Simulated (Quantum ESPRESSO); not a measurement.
# TiPd (P4/mmm) in Quantum ESPRESSO: a series of runs

Runs on TiPd. Level: PBEsol. Tasks: relaxation of the atoms.

Everything below comes from runs of Quantum ESPRESSO 7.5. Logs are shortened: lines on timing, memory, paths and dates and some standing lists are left out, and cuts for length are marked.

## (1) Starting point

Symmetry: P4/mmm, No. 123, tetragonal system. Conventional cell: a = 3.180 Å, b = 3.180 Å, c = 3.053 Å, α = 90.00°, β = 90.00°, γ = 90.00°. Around Pd (site symmetry 4/mmm) lie 8 Ti at 2.72 Å and 2 Pd at 3.05 Å. Around Ti (site symmetry 4/mmm) lie 8 Pd at 2.72 Å and 2 Ti at 3.05 Å.

## (2) Relaxation of the atoms, PBEsol, 15.44 Å³/atom

The input, pw.in:

```
&CONTROL
  calculation = 'relax'
  prefix = 'pwscf'
  outdir = './tmp'
  pseudo_dir = './pseudo'
  tprnfor = .true.
  tstress = .true.
  disk_io = 'low'
  nstep = 40
  forc_conv_thr = 0.0004
  etot_conv_thr = 1d-05
/
&SYSTEM
  ibrav = 0
  A = 3.18
  nat = 2
  ntyp = 2
  ecutwfc = 45
  ecutrho = 360
  nbnd = 21
  occupations = 'smearing'
  smearing = 'fd'
  degauss = 0.00367493
/
&ELECTRONS
  conv_thr = 4d-10
  electron_maxstep = 120
  mixing_beta = 0.5
/
&IONS
  ion_dynamics = 'bfgs'
/
ATOMIC_SPECIES
Pd   106.4200 pd_pbesol_v1.4.uspp.F.UPF
Ti    47.8670 ti_pbesol_v1.4.uspp.F.UPF
CELL_PARAMETERS alat
   1.0000000000    0.0000000000    0.0000000000
   0.0000000000    1.0000000000    0.0000000000
   0.0000000000    0.0000000000    0.9600000000
ATOMIC_POSITIONS alat
Pd     0.0000000000    0.0000000000    0.0000000000
Ti     0.5000000000    0.5000000000    0.4800000000
K_POINTS automatic
8 8 8 0 0 0
```

Potentials or basis: GBRV 1.5 PBEsol.

Launch:

```
> OMP_NUM_THREADS=1 mpirun -n 2 pw.x -nk 2 -in pw.in > pw.out
```

pw.out:

```text
This program is part of the open-source Quantum ESPRESSO suite
     for quantum simulation of materials; please cite
[... 13 lines left out ...]
     --------------------
     sticks:   dense  smooth     PW     G-vecs:    dense   smooth      PW
     Sum        1041     517    177                23995     8501    1567

     Using Slab Decomposition

     bravais-lattice index     =            0
     lattice parameter (alat)  =       6.0093  a.u.
     unit-cell volume          =     208.3287 (a.u.)^3
     number of atoms/cell      =            2
     number of atomic types    =            2
     number of electrons       =        28.00
     number of Kohn-Sham states=           21
     kinetic-energy cutoff     =      45.0000  Ry
     charge density cutoff     =     360.0000  Ry
     scf convergence threshold =      4.0E-10
     mixing beta               =       0.5000
     number of iterations used =            8  plain     mixing
     energy convergence thresh.=      1.0E-05
     force convergence thresh. =      4.0E-04
     Exchange-correlation= SLA  PW   PSX  PSC
                           (   1   4  10   8   0   0   0)
     nstep                     =           40

     celldm(1)=   6.009329  celldm(2)=   0.000000  celldm(3)=   0.000000
     celldm(4)=   0.000000  celldm(5)=   0.000000  celldm(6)=   0.000000

     crystal axes: (cart. coord. in units of alat)
               a(1) = (   1.000000   0.000000   0.000000 )
               a(2) = (   0.000000   1.000000   0.000000 )
               a(3) = (   0.000000   0.000000   0.960000 )

     reciprocal axes: (cart. coord. in units 2 pi/alat)
               b(1) = (  1.000000  0.000000  0.000000 )
               b(2) = (  0.000000  1.000000  0.000000 )
               b(3) = (  0.000000  0.000000  1.041667 )

     PseudoPot. # 1 for Pd read from file:
     pd_pbesol_v1.4.uspp.F.UPF
     Pseudo is Ultrasoft + core correction, Zval = 16.0
     Generated by new atomic code, or converted to UPF format
     Using radial grid of  887 points,  6 beta functions with:
                l(1) =   0
                l(2) =   0
                l(3) =   1
                l(4) =   1
                l(5) =   2
                l(6) =   2
     Q(r) pseudized with  8 coefficients,  rinner =    1.130   1.130   1.130
                                                       1.130   1.130

     PseudoPot. # 2 for Ti read from file:
     ti_pbesol_v1.4.uspp.F.UPF
     Pseudo is Ultrasoft + core correction, Zval = 12.0
     Generated by new atomic code, or converted to UPF format
     Using radial grid of  851 points,  6 beta functions with:
                l(1) =   0
                l(2) =   0
                l(3) =   1
                l(4) =   1
                l(5) =   2
                l(6) =   2
     Q(r) pseudized with  6 coefficients,  rinner =    1.000   1.000   1.000
                                                       1.000   1.000

     atomic species   valence    mass     pseudopotential
     Pd               16.00   106.42000     Pd( 1.00)
     Ti               12.00    47.86700     Ti( 1.00)

     16 Sym. Ops., with inversion, found

   Cartesian axes

     site n.     atom                  positions (alat units)
         1        Pd     tau(   1) = (   0.0000000   0.0000000   0.0000000  )
         2        Ti     tau(   2) = (   0.5000000   0.5000000   0.4800000  )

     number of k points=    75  Fermi-Dirac smearing, width (Ry)=  0.0037
                       cart. coord. in units 2pi/alat
        k(    1) = (   0.0000000   0.0000000   0.0000000), wk =   0.0039062
        k(    2) = (   0.0000000   0.0000000   0.1302083), wk =   0.0078125
        k(    3) = (   0.0000000   0.0000000   0.2604167), wk =   0.0078125
        k(    4) = (   0.0000000   0.0000000   0.3906250), wk =   0.0078125
        k(    5) = (   0.0000000   0.0000000  -0.5208333), wk =   0.0039062
        k(    6) = (   0.0000000   0.1250000   0.0000000), wk =   0.0156250
[... 67 lines left out ...]
        k(   74) = (  -0.5000000  -0.5000000   0.3906250), wk =   0.0078125
        k(   75) = (  -0.5000000  -0.5000000  -0.5208333), wk =   0.0039062

     Dense  grid:    23995 G-vectors     FFT dimensions: (  40,  40,  36)

     Smooth grid:     8501 G-vectors     FFT dimensions: (  25,  25,  25)

     Check: negative core charge=   -0.000008

     Initial potential from superposition of free atoms

     starting charge      26.5000, renormalised to      28.0000

     negative rho (up, down):  7.724E-02 0.000E+00
     Starting wfcs are   22 randomized atomic wfcs

     Self-consistent Calculation

     iteration #  1     ecut=    45.00 Ry     beta= 0.50
     Davidson diagonalization with overlap
     ethr =  1.00E-02,  avg # of iterations =  3.0

     negative rho (up, down):  7.061E-02 0.000E+00

     total energy              =    -302.67952180 Ry
     estimated scf accuracy    <      25.24409825 Ry

     iteration #  2     ecut=    45.00 Ry     beta= 0.50
     Davidson diagonalization with overlap
     ethr =  1.00E-02,  avg # of iterations =  3.2

     negative rho (up, down):  7.565E-02 0.000E+00

     total energy              =    -318.62842216 Ry
     estimated scf accuracy    <      25.85677942 Ry
[... 136 lines left out ...]
     iteration # 18     ecut=    45.00 Ry     beta= 0.50
     Davidson diagonalization with overlap
     ethr =  3.80E-10,  avg # of iterations =  1.0

     negative rho (up, down):  7.670E-02 0.000E+00

     total energy              =    -317.85789831 Ry
     estimated scf accuracy    <       0.00000001 Ry

     iteration # 19     ecut=    45.00 Ry     beta= 0.50
     Davidson diagonalization with overlap
     ethr =  3.84E-11,  avg # of iterations =  1.3

     negative rho (up, down):  7.670E-02 0.000E+00

     End of self-consistent calculation

          k = 0.0000 0.0000 0.0000 (  1061 PWs)   bands (ev):

   -40.0664 -33.7528 -33.7528 -33.7506 -16.3382 -16.3382 -16.2775   9.6151
    11.7790  11.7942  13.8925  14.1032  14.1032  17.4807  17.7740  19.4147
    19.4262  19.4262  24.9394  24.9394  26.2030

          k = 0.0000 0.0000 0.1302 (  1049 PWs)   bands (ev):

   -40.0635 -33.7600 -33.7518 -33.7518 -16.3361 -16.3361 -16.3135   9.9239
    11.8977  11.9848  13.9561  14.0257  14.0257  17.5881  17.5944  19.0021
    19.0021  19.3158  24.8928  25.7371  25.7371

          k = 0.0000 0.0000 0.2604 (  1072 PWs)   bands (ev):

   -40.0563 -33.7828 -33.7494 -33.7494 -16.3998 -16.3312 -16.3312  10.7684
    12.2189  12.4875  13.8454  13.8454  14.1194  17.1242  17.7757  18.2234
    18.2234  19.0676  22.5841  27.6220  27.6220
[... 115 lines left out ...]
          k = 0.0000-0.5000 0.2604 (  1072 PWs)   bands (ev):

   -40.0424 -33.7903 -33.7823 -33.7453 -16.4870 -16.3796 -16.3200  12.1767
    12.2308  13.3076  13.5353  13.5411  15.5711  16.1075  17.3666  18.3180
    18.6235  19.1378  20.0519  27.3655  28.2984

          k = 0.0000-0.5000 0.3906 (  1058 PWs)   bands (ev):

   -40.0330 -33.8076 -33.7906 -33.7431 -16.4720 -16.4556 -16.3114  11.7666
    12.0194  13.0716  13.0798  14.6726  16.1619  16.8880  18.0397  18.1860
    19.2537  19.3344  19.8798  25.4875  26.4059

          k = 0.0000-0.5000-0.5208 (  1064 PWs)   bands (ev):

   -40.0291 -33.8180 -33.7908 -33.7423 -16.4869 -16.4659 -16.3078  11.6027
    11.9480  12.9131  12.9785  15.1994  16.5639  17.7001  17.7718  18.1926
    19.4118  19.4917  19.6247  24.8140  25.6784

          k = 0.1250 0.1250 0.0000 (  1059 PWs)   bands (ev):

   -40.0631 -33.7588 -33.7567 -33.7494 -16.3652 -16.3585 -16.2753  10.1649
    12.0070  12.0918  13.8091  13.9711  14.2189  17.2975  17.7504  18.6229
    18.7833  19.4161  24.1219  24.7878  27.4352

          k = 0.1250 0.1250 0.1302 (  1057 PWs)   bands (ev):

   -40.0599 -33.7594 -33.7577 -33.7557 -16.3620 -16.3565 -16.3100  10.4522
    12.1887  12.1989  13.7404  13.8765  14.1622  17.4412  17.6507  18.2212
    18.9797  19.0576  24.8531  25.1426  26.0436

          k = 0.1250 0.1250 0.2604 (  1066 PWs)   bands (ev):
[... 89 lines left out ...]
          k = 0.1250-0.5000 0.2604 (  1064 PWs)   bands (ev):

   -40.0401 -33.7901 -33.7817 -33.7518 -16.4843 -16.3783 -16.3419  12.3022
    12.4600  13.1765  13.3848  13.5196  15.5884  16.0790  17.5579  17.7022
    19.0918  19.5353  20.3579  27.3824  28.3636

          k = 0.1250-0.5000 0.3906 (  1062 PWs)   bands (ev):

   -40.0309 -33.8068 -33.7900 -33.7495 -16.4710 -16.4549 -16.3340  11.8941
    12.3003  13.0073  13.0128  14.6384  16.0993  16.5536  17.5921  18.1896
    19.3127  20.1646  20.4792  25.4533  26.4169

          k = 0.1250-0.5000-0.5208 (  1060 PWs)   bands (ev):

   -40.0271 -33.8172 -33.7900 -33.7486 -16.4863 -16.4654 -16.3307  11.7427
    12.2283  12.8596  12.9363  15.2070  16.5439  17.0620  17.0670  18.3399
    19.6316  20.3695  20.3848  24.7286  25.6319

          k = 0.2500 0.2500 0.0000 (  1059 PWs)   bands (ev):

   -40.0540 -33.7732 -33.7691 -33.7466 -16.4204 -16.4071 -16.2685  11.3861
    12.3728  12.9795  13.6571  13.7279  14.1121  17.1371  17.4691  17.7109
    18.3376  19.4192  22.2842  24.7180  29.9980

          k = 0.2500 0.2500 0.1302 (  1062 PWs)   bands (ev):

   -40.0505 -33.7721 -33.7688 -33.7568 -16.4156 -16.4052 -16.3020  11.6666
    12.5735  13.0101  13.5405  13.5562  13.8935  17.2977  17.6924  17.8238
    18.4289  18.9754  23.0032  24.7802  28.0477

          k = 0.2500 0.2500 0.2604 (  1060 PWs)   bands (ev):
[... 59 lines left out ...]
          k = 0.2500-0.5000 0.2604 (  1054 PWs)   bands (ev):

   -40.0346 -33.7898 -33.7800 -33.7674 -16.4779 -16.3952 -16.3745  12.3711
    12.9685  13.1007  13.2993  13.3614  15.6936  15.9570  17.2980  18.0341
    19.0930  20.6429  21.0064  26.8176  27.8463

          k = 0.2500-0.5000 0.3906 (  1058 PWs)   bands (ev):

   -40.0258 -33.8049 -33.7885 -33.7648 -16.4684 -16.4530 -16.3884  12.1901
    12.8492  12.8617  13.1009  14.5285  15.9013  15.9964  17.0163  18.6192
    19.3366  21.5792  21.6838  25.4167  26.5169

          k = 0.2500-0.5000-0.5208 (  1064 PWs)   bands (ev):

   -40.0222 -33.8152 -33.7880 -33.7638 -16.4851 -16.4644 -16.3858  12.0839
    12.7355  12.8405  13.0155  15.2253  16.1533  16.2274  16.4294  18.7530
    19.6493  22.0012  22.0220  24.5162  25.5500

          k = 0.3750 0.3750 0.0000 (  1053 PWs)   bands (ev):

   -40.0432 -33.7876 -33.7856 -33.7440 -16.4616 -16.4550 -16.2595  11.8275
    12.0583  13.3519  13.5316  14.2431  15.1278  17.0173  17.6316  17.6392
    18.9797  19.4525  20.3499  24.7452  27.0589

          k = 0.3750 0.3750 0.1302 (  1058 PWs)   bands (ev):

   -40.0397 -33.7864 -33.7848 -33.7542 -16.4584 -16.4532 -16.2930  12.0329
    12.3111  13.2354  13.3470  14.2378  14.9742  16.9885  17.3753  17.8416
    19.1643  19.4766  21.2143  24.6963  27.0975

          k = 0.3750 0.3750 0.2604 (  1054 PWs)   bands (ev):
[... 29 lines left out ...]
          k = 0.3750-0.5000 0.2604 (  1048 PWs)   bands (ev):

   -40.0290 -33.7895 -33.7830 -33.7783 -16.4715 -16.4473 -16.3715  12.2743
    12.8984  12.9455  13.1494  14.3943  15.8556  15.9224  16.8648  18.4748
    19.2771  21.5606  21.6559  25.0219  26.0400

          k = 0.3750-0.5000 0.3906 (  1054 PWs)   bands (ev):

   -40.0207 -33.8030 -33.7870 -33.7801 -16.4658 -16.4513 -16.4422  12.4609
    12.7154  12.7255  14.1547  14.4299  15.6275  15.6986  16.5071  19.1536
    19.3896  22.9073  22.9813  25.1501  26.3362

          k = 0.3750-0.5000-0.5208 (  1060 PWs)   bands (ev):

   -40.0172 -33.8132 -33.7860 -33.7789 -16.4838 -16.4634 -16.4405  12.4287
    12.6186  12.7536  14.1317  15.2437  15.5409  15.6631  16.0613  19.2770
    19.6743  23.8447  23.8678  24.2889  25.5835

          k =-0.5000-0.5000 0.0000 (  1044 PWs)   bands (ev):

   -40.0382 -33.7936 -33.7936 -33.7429 -16.4747 -16.4747 -16.2552  11.6797
    11.8586  13.2283  13.2283  15.0897  16.2014  17.4382  17.4382  17.8396
    19.4357  19.4733  19.4733  24.4949  25.2840

          k =-0.5000-0.5000 0.1302 (  1052 PWs)   bands (ev):

   -40.0348 -33.7924 -33.7924 -33.7531 -16.4730 -16.4730 -16.2890  11.8344
    12.1743  13.1245  13.1245  15.0992  16.2212  16.8572  16.8572  18.0381
    19.4482  20.3386  20.3386  24.4117  25.2347

          k =-0.5000-0.5000 0.2604 (  1048 PWs)   bands (ev):

   -40.0267 -33.7894 -33.7894 -33.7777 -16.4688 -16.4688 -16.3701  12.2056
    12.8856  12.8856  13.0520  15.1220  16.0558  16.0558  16.2247  18.6009
    19.4782  21.9805  21.9805  24.2271  25.1589

          k =-0.5000-0.5000 0.3906 (  1056 PWs)   bands (ev):

   -40.0186 -33.8022 -33.7864 -33.7864 -16.4647 -16.4647 -16.4503  12.5712
    12.6613  12.6613  14.2589  15.1450  15.5144  15.5144  16.0332  19.3324
    19.5086  23.8877  23.8877  24.1221  25.2574

          k =-0.5000-0.5000-0.5208 (  1056 PWs)   bands (ev):

   -40.0152 -33.8123 -33.7852 -33.7852 -16.4833 -16.4630 -16.4630  12.5722
    12.5722  12.7204  15.1546  15.3006  15.3261  15.3261  15.4666  19.5212
    19.7096  25.5141  25.7261  25.7263  25.8395

     the Fermi energy is    17.1442 ev

!    total energy              =    -317.85789831 Ry
     estimated scf accuracy    <          1.3E-10 Ry
     smearing contrib. (-TS)   =      -0.00177790 Ry
     internal energy E=F+TS    =    -317.85612041 Ry

     The total energy is F=E-TS. E is the sum of the following terms:
     one-electron contribution =     -85.96269222 Ry
     hartree contribution      =      60.49520114 Ry
     xc contribution           =     -49.00847126 Ry
     ewald contribution        =    -243.38015807 Ry

     convergence has been achieved in  19 iterations

     negative rho (up, down):  7.670E-02 0.000E+00

     Forces acting on atoms (cartesian axes, Ry/au):

     atom    1 type  1   force =     0.00000000    0.00000000    0.00000000
     atom    2 type  2   force =     0.00000000    0.00000000    0.00000000

     Total force =     0.000000     Total SCF correction =     0.000000

     Computing stress (Cartesian axis) and pressure

     negative rho (up, down):  7.670E-02 0.000E+00
          total   stress  (Ry/bohr**3)                   (kbar)     P=       -8.92
   0.00002127   0.00000000   0.00000000            3.13        0.00        0.00
   0.00000000   0.00002127   0.00000000            0.00        3.13        0.00
   0.00000000   0.00000000  -0.00022446            0.00        0.00      -33.02

     BFGS Geometry Optimization
     Energy error            =      0.0E+00 Ry
     Gradient error          =      0.0E+00 Ry/Bohr

     bfgs converged in   1 scf cycles and   0 bfgs steps
     (criteria: energy <  1.0E-05 Ry, force <  4.0E-04 Ry/Bohr)

     End of BFGS Geometry Optimization

     Final energy             =    -317.8578983100 Ry
Begin final coordinates

ATOMIC_POSITIONS (alat)
Pd               0.0000000000        0.0000000000        0.0000000000
Ti               0.5000000000        0.5000000000        0.4800000000
End final coordinates

=------------------------------------------------------------------------------=
   JOB DONE.
=------------------------------------------------------------------------------=
```

It took 27 s on 2 MPI ranks of Intel Xeon Platinum 8259CL at 2.50GHz (Skylake/Cascade Lake), shared host; peak memory 0.22 GiB.

Results:

* Free energy: -4324.6770 eV
* Pressure after relaxing: -0.9 GPa
* Band gap on the k mesh: none (metal or under the smearing width)

Caveat: the relaxation stopped at its first step, so nothing moved.

## (3) Relaxation of the atoms, PBEsol, 15.76 Å³/atom

pw.in, as its differences from that of step 2:

```diff
@@ -38,6 +38,6 @@
    0.0000000000    1.0000000000    0.0000000000
-   0.0000000000    0.0000000000    0.9600000000
+   0.0000000000    0.0000000000    0.9800000000
 ATOMIC_POSITIONS alat
 Pd     0.0000000000    0.0000000000    0.0000000000
-Ti     0.5000000000    0.5000000000    0.4800000000
+Ti     0.5000000000    0.5000000000    0.4900000000
 K_POINTS automatic
```

Potentials or basis: GBRV 1.5 PBEsol.

Launch:

```
> OMP_NUM_THREADS=1 mpirun -n 2 pw.x -nk 2 -in pw.in > pw.out
```

Wall time 29 s (2 MPI ranks of Intel Xeon Platinum 8259CL at 2.50GHz (Skylake/Cascade Lake), shared host); peak memory 0.22 GiB.

Results (log left out):

```yaml
Free_energy: -4324.6596 eV
Pressure_after_relaxing: -4.1 GPa
Band_gap_on_the_k_mesh: none (metal or under the smearing width)
```

Caveat: the relaxation stopped at its first step, so nothing moved.
